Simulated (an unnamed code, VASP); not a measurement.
**AgI: VASP beside the unnamed code**

File INCAR:

```
ALGO = Normal
EDIFF = 1E-7
ENCUT = 520
GGA = PE
ISIF = 2
ISMEAR = -1
LASPH = True
LCHARG = False
LREAL = False
LWAVE = False
NBANDS = 16
NELM = 60
PREC = Accurate
SIGMA = 0.05
```

Contents of KPOINTS:

```
k-points
0
Gamma
  7 7 7
```

POSCAR

```
AgI
1.0
    3.9057295017      0.0000000000      0.0000000000
    0.0000000000      3.9057295017      0.0000000000
    0.0000000000      0.0000000000      3.9057295017
I Ag
1 1
Direct
    0.5000000000      0.5000000000      0.5000000000
    0.0000000000      0.0000000000      0.0000000000
```

input.yaml

```yaml
crystal:
  lattice:
    - [3.9057295017, 0.0, 0.0]
    - [0.0, 3.9057295017, 0.0]
    - [0.0, 0.0, 3.9057295017]
  atoms:
    - { symbol: I, position: [0.5, 0.5, 0.5] }
    - { symbol: Ag, position: [0.0, 0.0, 0.0] }
hamiltonian:
  xc: pbe
  pseudopotentials: { kind: paw }
kpoints:
  mp_grid: { grid: [7, 7, 7] }
scf:
  occupations: { method: fermi_dirac, width: 0.05 }
output:
  forces: true
  stress: true
  eigenvalues: true
```

Change from the starting cell: volume scaled by 1.04.

Alike in both runs: task single point; functional PBE; k mesh 7 × 7 × 7; occupations fermi-dirac, width 0.05 eV; no spin polarisation.

|  | VASP | unnamed code |
| --- | --- | --- |
| version | VASP 6.6.1 | unnamed code |
| potentials or method | VASP PAW PBE potentials, release 64 (I, Ag) | unnamed-code PAW |
| plane-wave cutoff (eV) | 520 | 420 |
| valence electrons in the cell | 18 | 36 |

|  | VASP | unnamed code | unnamed code less VASP |
| --- | --- | --- | --- |
| gap on the k mesh at the Fermi level (eV) | none | none | - |
| pressure (GPa) | -1.2 | -1.2 | +0.04 |

A gap of «none» marks a metal or a gap that the smearing closes. The two sets of potentials don't hold the same shells in valence.

The runs have no spin-orbit coupling, so splittings on I are missing.

How long it took:

|  | VASP | unnamed code |
| --- | --- | --- |
| wall time | not given | 1.1 s |
| run on | 1 core | 2 threads |
| processor | AMD EPYC 7571 | Intel Xeon Platinum 8488C (Sapphire Rapids) |
| launch command | `mpirun -np 1 vasp_std > vasp.out` | `dft run input.yaml --threads 2 --pin off --max-ram 5120MiB --backend cpu --events-out ev --progress --plain --runs-dir out` |

Each run was timed once on a shared host, so it is rough. A run may also have computed things that aren't shown. The unnamed code was a development build.
